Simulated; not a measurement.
Calculated with an electronic-structure code: ZrP, vacancy hop by nudged elastic band

input.yaml:

```yaml
crystal:
  lattice:
    - [0.0, 5.265024, 5.265024]
    - [5.265024, 0.0, 5.265024]
    - [5.265024, 5.265024, 0.0]
  atoms:
    - { symbol: P, position: [0.2511472, 0.25138246, 0.25034624] }
    - { symbol: Zr, position: [-0.00262374, 0.00021669, 0.50189825] }
    - { symbol: P, position: [0.25589414, 0.25431034, 0.7476331] }
    - { symbol: Zr, position: [0.00408455, 0.49608842, 0.00218959] }
    - { symbol: P, position: [0.24782886, 0.74902353, 0.25239142] }
    - { symbol: Zr, position: [5.551e-05, 0.49744028, 0.50058393] }
    - { symbol: P, position: [0.25123624, 0.75052495, 0.74756317] }
    - { symbol: Zr, position: [0.49944929, 0.00019367, 0.00399866] }
    - { symbol: P, position: [0.74846417, 0.24787949, 0.25514255] }
    - { symbol: Zr, position: [0.50385461, 0.00011619, 0.49982269] }
    - { symbol: P, position: [0.74949587, 0.2547217, 0.75042821] }
    - { symbol: Zr, position: [0.50435721, 0.49825296, 0.00114895] }
    - { symbol: P, position: [0.7483941, 0.75074742, 0.25186963] }
    - { symbol: Zr, position: [0.50282553, 0.49709079, 0.5005759] }
    - { symbol: P, position: [0.75074623, 0.74738184, 0.7500771] }
kpoints:
  mp_grid: { grid: [2, 2, 2] }
magnetization:
  spin_polarized: false
scf:
  occupations: { method: fermi_dirac, width: 0.05 }
hamiltonian:
  pseudopotentials: { kind: paw }
  xc: pbe
basis:
  ecutwfc: 420
neb:
  images: 3
  relax_end_points: true
  climbing: true
  f_tol: 0.05
  max_iterations: 40
  order_check: false
  final_atoms:
    - { symbol: P, position: [0.2511472, 0.25138246, 0.25034624] }
    - { symbol: Zr, position: [-0.00262374, 0.00021669, 0.50189825] }
    - { symbol: P, position: [0.25589414, 0.25431034, 0.7476331] }
    - { symbol: Zr, position: [0.00408455, 0.49608842, 0.00218959] }
    - { symbol: P, position: [0.24782886, 0.74902353, 0.25239142] }
    - { symbol: Zr, position: [-0.00033916, 0.00518371, 0.99637908] }
    - { symbol: P, position: [0.25123624, 0.75052495, 0.74756317] }
    - { symbol: Zr, position: [0.49944929, 0.00019367, 0.00399866] }
    - { symbol: P, position: [0.74846417, 0.24787949, 0.25514255] }
    - { symbol: Zr, position: [0.50385461, 0.00011619, 0.49982269] }
    - { symbol: P, position: [0.74949587, 0.2547217, 0.75042821] }
    - { symbol: Zr, position: [0.50435721, 0.49825296, 0.00114895] }
    - { symbol: P, position: [0.7483941, 0.75074742, 0.25186963] }
    - { symbol: Zr, position: [0.50282553, 0.49709079, 0.5005759] }
    - { symbol: P, position: [0.75074623, 0.74738184, 0.7500771] }
```

The command:

```bash
dft run input.yaml --threads 4 --pin off --max-ram 8192MiB --backend cpu --events-out ev --progress --plain --runs-dir out
```

Origin of the cell: a database entry, scaled a little.

The cell is 2×2×2 cells of ZrP with one Zr taken out; atom 6 (Zr) hops into the empty site, 3.68 Å away before the end points are relaxed. All atoms were shaken by about 0.02 Å first.

Output (shortened):

```
SCF iter   1: F=—  HF=-35350.616920 eV  Δρ=3.29e-3  dr2=5.06e-2  defer=4
SCF iter   2: F=—  HF=-35350.609658 eV  Δρ=1.79e-3  dr2=1.52e-2  defer=9
SCF iter   3: F=—  HF=-35350.607463 eV  Δρ=3.18e-4  dr2=6.98e-4  defer=9
[… 2 lines left out …]
SCF iter   6: F=—  HF=-35350.607412 eV  Δρ=1.61e-5  dr2=2.46e-6  defer=9
SCF iter   7: F=—  HF=-35350.607414 eV  Δρ=4.48e-6  dr2=1.37e-7  defer=9
SCF iter   8: F=-35350.607414 eV  HF=-35350.607414 eV  Δρ=1.23e-6  dr2=1.25e-8
NEB iter   1: max|band force component| = 1.438e1 eV/Å  barrier→ = 13.2884 eV  barrier← = 13.2884 eV  Δτ_max = 0.2000 Å  (47 SCF iters)
NEB iter   2: max|band force component| = 7.437e0 eV/Å  barrier→ = 6.9600 eV  barrier← = 6.9601 eV  Δτ_max = 0.1995 Å  (29 SCF iters)
NEB iter   3: max|band force component| = 2.391e0 eV/Å  barrier→ = 4.1834 eV  barrier← = 4.1835 eV  Δτ_max = 0.1289 Å  (24 SCF iters)
NEB iter   4: max|band force component| = 7.422e-1 eV/Å  barrier→ = 3.5580 eV  barrier← = 3.5580 eV  Δτ_max = 0.0818 Å  (24 SCF iters)
NEB iter   5: max|band force component| = 2.815e-1 eV/Å  barrier→ = 3.3967 eV  barrier← = 3.3968 eV  CI = image 2  Δτ_max = 0.0320 Å  (23 SCF iters)
NEB iter   6: max|band force component| = 9.091e-2 eV/Å  barrier→ = 3.3805 eV  barrier← = 3.3806 eV  CI = image 2  Δτ_max = 0.0154 Å  (22 SCF iters)
NEB iter   7: max|band force component| = 3.326e-2 eV/Å  barrier→ = 3.3784 eV  barrier← = 3.3784 eV  CI = image 2  Δτ_max = 0.0000 Å  (20 SCF iters)
--- NEB band (5 images, 7 band iterations, 189 SCF iterations, 115 more in tests of the images' electronic states and relaxations of end points) ---
  forward barrier  = 3.378362 eV
  backward barrier = 3.378417 eV
  lagrangian_above_aufbau_ev (what the smearing adds, to first order; not taken off the barriers): saddle image -0.015879 eV, end points -0.054713 and -0.055455 eV
  climbing image's point = of an order that was not read
  energies are F+E_penalty+E_count in eV, relative to image 0
  image     s (Å)  Δ vs image 0  max|band force component| (eV/Å)
      0    0.0000      0.000000                                 —
      1    1.1004      1.738349                          2.425e-2
  *   2    2.2008      3.378362                          3.326e-2
      3    3.2865      1.724121                          2.969e-2
      4    4.3722     -0.000055                                 —
```

The converged band:

| image | path over all atoms (Å) | ΔF (eV) | Zr x | y | z (Å) |
| --- | --- | --- | --- | --- | --- |
| 0 | 0.00 | 0.000 | 5.20 | 2.64 | 2.64 |
| 1 | 1.10 | 1.738 | 5.37 | 3.24 | 2.04 |
| 2 | 2.20 | 3.378 | 5.56 | 3.97 | 1.31 |
| 3 | 3.29 | 1.724 | 5.37 | 4.68 | 0.60 |
| 4 | 4.37 | 0.000 | 5.34 | 5.27 | 0.01 |

Relaxed start, forces in eV/Å:

```xyz
15
Lattice="0.000 5.265 5.265 5.265 0.000 5.265 5.265 5.265 0.000" Properties=species:S:1:pos:R:3:forces:R:3 pbc="T T T" image=0
P     2.636    2.644    2.637    0.007    0.000   -0.008
Zr    2.636    2.643    0.076    0.000    0.000    0.000
P     5.269    5.276    2.576    0.000    0.002    0.005
Zr    2.638    0.084    2.635   -0.004   -0.005    0.004
P     5.269    2.580    5.269    0.000    0.007   -0.002
Zr    5.196    2.642    2.636    0.001    0.000    0.002
P     7.963    5.276    5.269   -0.006    0.002   -0.004
Zr    0.077    2.645    2.634   -0.007   -0.003    0.004
P     2.574    5.275    5.270    0.006    0.001   -0.004
Zr    2.635    5.203    2.635    0.003    0.003    0.004
P     5.269    7.970    5.269    0.001   -0.005   -0.003
Zr    2.637    2.644    5.195   -0.002   -0.002    0.008
P     5.269    5.276    7.965    0.000    0.002   -0.008
Zr    5.269    5.276    5.267   -0.002    0.000    0.002
P     7.901    7.908    7.901    0.002    0.000   -0.001
```

Highest image (2), forces in eV/Å:

```xyz
15
Lattice="0.000 5.265 5.265 5.265 0.000 5.265 5.265 5.265 0.000" Properties=species:S:1:pos:R:3:forces:R:3 pbc="T T T" image=2
P     2.736    2.698    2.583    0.006    0.001   -0.005
Zr    2.598    2.622   -0.017   -0.002    0.004    0.019
P     5.181    5.642    3.009   -0.004    0.028    0.027
Zr    2.746    0.099    2.727   -0.014    0.007   -0.003
P     5.278    2.467    5.096    0.019   -0.004    0.008
Zr    5.561    3.965    1.313   -0.004    0.027   -0.015
P     8.003    5.220    5.326    0.008   -0.006    0.002
Zr   -0.017    2.861    2.418    0.000    0.005    0.000
P     2.426    5.186    5.360   -0.006   -0.004    0.003
Zr    2.599    5.298    2.659   -0.003   -0.024   -0.009
P     5.180    7.535    4.902   -0.007   -0.023   -0.025
Zr    2.745    2.554    5.182   -0.008   -0.002   -0.011
P     5.279    5.449    8.078    0.015   -0.006    0.006
Zr    5.251    5.052    5.492   -0.007    0.004    0.000
P     7.683    8.000    7.811    0.007   -0.006    0.005
```

Relaxed end, forces in eV/Å:

```xyz
15
Lattice="0.000 5.265 5.265 5.265 0.000 5.265 5.265 5.265 0.000" Properties=species:S:1:pos:R:3:forces:R:3 pbc="T T T" image=4
P     2.699    2.642    2.639    0.000    0.000    0.000
Zr    2.638    2.569    0.006    0.000   -0.001    0.000
P     5.270    5.213    2.639    0.000    0.000    0.000
Zr    2.638    0.009    2.566    0.000    0.000   -0.001
P     5.270    2.642    5.210    0.000    0.000    0.000
Zr    5.343    5.274    0.006    0.001    0.000    0.000
P     7.903    5.274    5.271    0.000    0.000    0.000
Zr    0.005    2.642    2.639    0.000    0.000    0.000
P     2.638    5.274    5.271    0.000    0.000    0.000
Zr    2.638    5.274    2.711    0.000    0.000    0.000
P     5.270    7.907    5.333    0.000    0.000    0.000
Zr    2.638    2.714    5.271    0.000    0.001    0.000
P     5.270    5.336    7.904    0.000    0.000    0.000
Zr    5.197    5.274    5.271    0.000    0.000    0.000
P     7.841    7.907    7.904    0.000    0.000    0.000
```

Barrier of this path: 3.38 eV forwards, 3.38 eV backwards, after 7 band iterations.

Caveats: no moments, though an odd count or open d shells may carry them; the k mesh is coarse if the cell is a metal; a small cell with a neutral vacancy and no spin, whose shape can make like sites unlike; the cell is held at a rescaled volume, and strain moves barriers; the hop was drawn among near neighbours and need not be the easiest path; few images and a loose tolerance, and neither the top nor the ends were tested for their order.

The run took 120 s on 4 threads of Arm Neoverse V2, with other jobs on the host, peak memory 1.3 GiB, from the program's own first density.
